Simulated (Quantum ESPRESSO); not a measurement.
# HgS (F-43m) in Quantum ESPRESSO: further runs, part 2 of 2

Quantum ESPRESSO 7.5.

### 4 Single point, PW86PBE, 24.05 Å³/atom

File pw.in:

```
&CONTROL
  calculation = 'scf'
  prefix = 'pwscf'
  outdir = './tmp'
  pseudo_dir = './pseudo'
  tprnfor = .true.
  tstress = .true.
  disk_io = 'nowf'
/
&SYSTEM
  ibrav = 0
  nat = 2
  ntyp = 2
  ecutwfc = 66
  nbnd = 20
  input_dft = 'pw86pbe'
  occupations = 'smearing'
  smearing = 'fd'
  degauss = 0.00367493
/
&ELECTRONS
  conv_thr = 4d-10
  electron_maxstep = 120
  mixing_beta = 0.5
/
ATOMIC_SPECIES
Hg   200.5920 Hg.upf
S     32.0600 S.upf
CELL_PARAMETERS angstrom
   0.0000000000    2.8863066391    2.8863066391
   2.8863066391    0.0000000000    2.8863066391
   2.8863066391    2.8863066391    0.0000000000
ATOMIC_POSITIONS crystal
Hg     0.0000000000    0.0000000000    0.0000000000
S      0.7500000000    0.7500000000    0.7500000000
K_POINTS automatic
8 8 8 0 0 0
```

On the command line:

```console
$ OMP_NUM_THREADS=1 pw.x -in pw.in > pw.out
```

It converged, with:

- Free energy: -4835.1203 eV
- Pressure: 10.3 GPa
- Band gap on the k mesh: none (metal or under the smearing width)

Caveat: the potentials were made for another functional, which shifts forces and pressure.

### 5 Single point, PW86PBE, 24.55 Å³/atom

Changes to pw.in since step 4:

```diff
@@ -29,5 +29,5 @@
 CELL_PARAMETERS angstrom
-   0.0000000000    2.8863066391    2.8863066391
-   2.8863066391    0.0000000000    2.8863066391
-   2.8863066391    2.8863066391    0.0000000000
+   0.0000000000    2.9062128311    2.9062128311
+   2.9062128311    0.0000000000    2.9062128311
+   2.9062128311    2.9062128311    0.0000000000
 ATOMIC_POSITIONS crystal
```

On the command line:

```console
$ OMP_NUM_THREADS=1 pw.x -in pw.in > pw.out
```

The run converged. Its results:

- Free energy: -4835.1789 eV
- Pressure: 8.5 GPa
- Band gap on the k mesh: none (metal or under the smearing width)

Caveat: the potentials were made for another functional, which shifts forces and pressure.

### 6 Single point, PW86PBE, 25.05 Å³/atom

Changes to pw.in since step 5:

```diff
@@ -29,5 +29,5 @@
 CELL_PARAMETERS angstrom
-   0.0000000000    2.9062128311    2.9062128311
-   2.9062128311    0.0000000000    2.9062128311
-   2.9062128311    2.9062128311    0.0000000000
+   0.0000000000    2.9258500000    2.9258500000
+   2.9258500000    0.0000000000    2.9258500000
+   2.9258500000    2.9258500000    0.0000000000
 ATOMIC_POSITIONS crystal
```

Potentials or basis: PseudoDojo 0.4.1 SR PBE standard.

On the command line:

```console
$ OMP_NUM_THREADS=1 pw.x -in pw.in > pw.out
```

The run converged. Its results:

| Property | Result |
| --- | --- |
| Free energy | -4835.2268 eV |
| Pressure | 6.8 GPa |
| Band gap on the k mesh | none (metal or under the smearing width) |

Caveat: the potentials were made for another functional, which shifts forces and pressure.

### 7 Single point, PW86PBE, 25.55 Å³/atom

Changes to pw.in since step 6:

```diff
@@ -29,5 +29,5 @@
 CELL_PARAMETERS angstrom
-   0.0000000000    2.9258500000    2.9258500000
-   2.9258500000    0.0000000000    2.9258500000
-   2.9258500000    2.9258500000    0.0000000000
+   0.0000000000    2.9452270548    2.9452270548
+   2.9452270548    0.0000000000    2.9452270548
+   2.9452270548    2.9452270548    0.0000000000
 ATOMIC_POSITIONS crystal
```

On the command line:

```console
$ OMP_NUM_THREADS=1 pw.x -in pw.in > pw.out
```

Results (log left out):

| Item | Value |
| --- | --- |
| Free energy | -4835.2650 eV |
| Pressure | 5.4 GPa |
| Band gap on the k mesh | none (metal or under the smearing width) |

Caveat: the potentials were made for another functional, which shifts forces and pressure.

### 8 Single point, PW86PBE, 26.05 Å³/atom

Changes to pw.in since step 7:

```diff
@@ -29,5 +29,5 @@
 CELL_PARAMETERS angstrom
-   0.0000000000    2.9452270548    2.9452270548
-   2.9452270548    0.0000000000    2.9452270548
-   2.9452270548    2.9452270548    0.0000000000
+   0.0000000000    2.9643524417    2.9643524417
+   2.9643524417    0.0000000000    2.9643524417
+   2.9643524417    2.9643524417    0.0000000000
 ATOMIC_POSITIONS crystal
```

On the command line:

```console
$ OMP_NUM_THREADS=1 pw.x -in pw.in > pw.out
```

The run converged. Its results:

```yaml
Free_energy: -4835.2947 eV
Pressure: 4.1 GPa
Band_gap_on_the_k_mesh: none (metal or under the smearing width)
```

Caveat: the potentials were made for another functional, which shifts forces and pressure.

### 9 Single point, PW86PBE, 26.55 Å³/atom

Changes to pw.in since step 8:

```diff
@@ -29,5 +29,5 @@
 CELL_PARAMETERS angstrom
-   0.0000000000    2.9643524417    2.9643524417
-   2.9643524417    0.0000000000    2.9643524417
-   2.9643524417    2.9643524417    0.0000000000
+   0.0000000000    2.9832341765    2.9832341765
+   2.9832341765    0.0000000000    2.9832341765
+   2.9832341765    2.9832341765    0.0000000000
 ATOMIC_POSITIONS crystal
```

Potentials or basis: PseudoDojo 0.4.1 SR PBE standard.

On the command line:

```console
$ OMP_NUM_THREADS=1 pw.x -in pw.in > pw.out
```

Results (log left out):

```
Free energy            : -4835.3165 eV
Pressure               : 2.9 GPa
Band gap on the k mesh : none (metal or under the smearing width)
```

Caveat: the potentials were made for another functional, which shifts forces and pressure.

### 10 Equation of state, PW86PBE

Potentials or basis: PseudoDojo 0.4.1 SR PBE standard.

This step only gathers the single runs of the series.

Results:

```
Equilibrium volume : 28.07 Å³/atom (rough: see the caveat)
Bulk modulus       : 46 GPa (rough)
```

Energy against volume, from the lowest point:
| volume (Å³/atom) | energy (meV/atom) |
| --- | --- |
| 23.544 | 133.38 |
| 24.045 | 98.11 |
| 24.546 | 68.80 |
| 25.047 | 44.85 |
| 25.548 | 25.72 |
| 26.049 | 10.91 |
| 26.550 | 0.00 |

Caveat: the potentials were made for another functional, which shifts forces and pressure; the minimum lies near or beyond the end of the volumes run.
